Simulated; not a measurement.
The system is LaP2Ru2.

```
La Ru P
1.0
    -2.01271    2.01271    5.47562
     2.01271   -2.01271    5.47562
     2.01271    2.01271   -5.47562
La Ru P
1 2 2
Direct
  0.00000 0.00000 0.00000
  0.25000 0.75000 0.50000
  0.75000 0.25000 0.50000
  0.35491 0.35491 0.00000
  0.64509 0.64509 0.00000
```

The cell is a database's computed one.

- Program: an electronic-structure code
- Task: relaxation of cell and atoms
- Functional: PBEsol
- Potentials or basis: built-in PAW
- Cutoff: 420 eV (not typed: the program's choice for these potentials)
- k mesh: 9 × 9 × 9
- Occupations: fermi-dirac, width 0.05 eV
- Spin: no spin polarisation

At the start: volume 17.75 Å³/atom.

Question: How do energy, volume and symmetry change on relaxing?

Answer: It ends after 7 steps and the volume is 17.07 Å³/atom (-3.8 %); space group I4/mmm (No. 139, to 0.05 Å).

Step by step:
```
step  energy change (eV)  largest force (eV/Å)  volume (Å³)
   1              0.0000                0.1464        88.73
   2             -0.0118                0.1839        83.16
   3             -0.0434                0.0096        85.53
   4             -0.0436                0.0689        85.35
   5             -0.0439                0.0277        85.38
   6             -0.0440                0.0000        85.35
   7             -0.0434                0.0001        85.35
```

Final structure:
```xyz
5
Lattice="-2.0067 2.0067 5.2990 2.0067 -2.0067 5.2990 2.0067 2.0067 -5.2990" Properties=species:S:1:pos:R:3 pbc="T T T"
La    0.0000    0.0000    0.0000
Ru    2.0067    0.0000    2.6495
Ru    0.0000    2.0067    2.6495
P     0.0000    0.0000    3.8073
P     0.0000    0.0000    6.7908
```

Caveat: the plane-wave basis is chosen anew once the cell has moved, so the energies of steps on either side of that aren't comparable; the PAW data sets come from PBE, with cores solved anew for the run's functional, which leaves a small shift of forces and pressure.

A run of the PBEsol cell relaxation behind this (5 atoms in its input) needed 91 s (wall time) on one thread of Intel Xeon at 2.3 GHz, with a peak memory of 0.57 GiB. Launch command: `dft run input.yaml --threads 1 --pin off --max-ram 3584MiB --backend cpu --events-out ev --progress --plain --runs-dir out`. The host was shared, so the time is rough. The program was a development build.
